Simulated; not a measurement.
## RbH (Fm-3m): G0W0 against its settings

RbH (started from an entry of an open crystallographic database) with hydrogen sites as listed, relaxed with r2SCAN; one-shot G0W0 without spin-orbit coupling. The values are computed, spin-unpolarised, and not measurements.

```xyz
2
Lattice="0.0000 3.0022 3.0022 3.0022 0.0000 3.0022 3.0022 3.0022 0.0000" Properties=species:S:1:pos:R:3 pbc="T T T"
Rb    0.0000    0.0000    0.0000
H     3.0022    3.0022    3.0022
```

Gaps are read over the mesh points alone. G0W0 values are finite-basis, finite-mesh values.
```csv
start,potentials,frequency model,mesh,empty bands,screening cutoff (eV),Kohn-Sham gap (eV),G0W0 gap (eV)
PBE,PAW,contour deformation,6×6×6,122,100,2.91,4.99
PBE,PAW,contour deformation,6×6×6,296,180,2.91,5.07
PBE,PAW,contour deformation,6×6×6,575,260,2.91,5.09
HSE06,PAW,contour deformation,6×6×6,296,180,3.91,5.72
r2SCAN,PAW,contour deformation,6×6×6,296,180,3.32,5.41
PBE0,PAW,contour deformation,6×6×6,296,180,4.63,5.99
PBE,PAW,Godby-Needs pole,6×6×6,296,180,2.91,5.25
PBE,PAW,contour deformation,8×8×8,87,80,2.91,4.94
PBE,norm-conserving,contour deformation,6×6×6,296,180,2.91,5.07
```

Over the mesh points the PBE gap of 2.91 eV becomes a quasiparticle gap of 5.09 eV (direct at L), a change of +2.18 eV. Renormalisation factors Z lie between 0.72 and 0.83.

Raising bands and cutoff together moves the gap by +0.08 eV (100 to 180 eV), then +0.02 eV (180 to 260 eV); the last step is small, which bounds nothing strictly. Starting from HSE06 (3.91 eV against PBE's 2.91 eV) gives 5.72 eV, +0.65 eV from G0W0@PBE at the same screening cutoff. Starting from r2SCAN (3.32 eV against PBE's 2.91 eV) gives 5.41 eV, +0.34 eV from G0W0@PBE at the same screening cutoff. Starting from PBE0 (4.63 eV against PBE's 2.91 eV) gives 5.99 eV, +0.92 eV from G0W0@PBE at the same screening cutoff. The Godby-Needs plasmon pole differs from contour deformation by +0.18 eV. Norm-conserving potentials (wave cutoff 980 eV against 420 eV) shift the quasiparticle gap by 0.00 eV and the PBE gap by 0.00 eV. r2SCAN runs take a wave cutoff of 500 eV.

Timing: 9 timed runs behind this (inputs of 2 atoms) took 13 to 32 s of wall time each (median 28 s), on one NVIDIA H100 GPU, with 2 threads of AMD EPYC 7R13 (Zen 3). The hosts were shared, and the program was a development build.
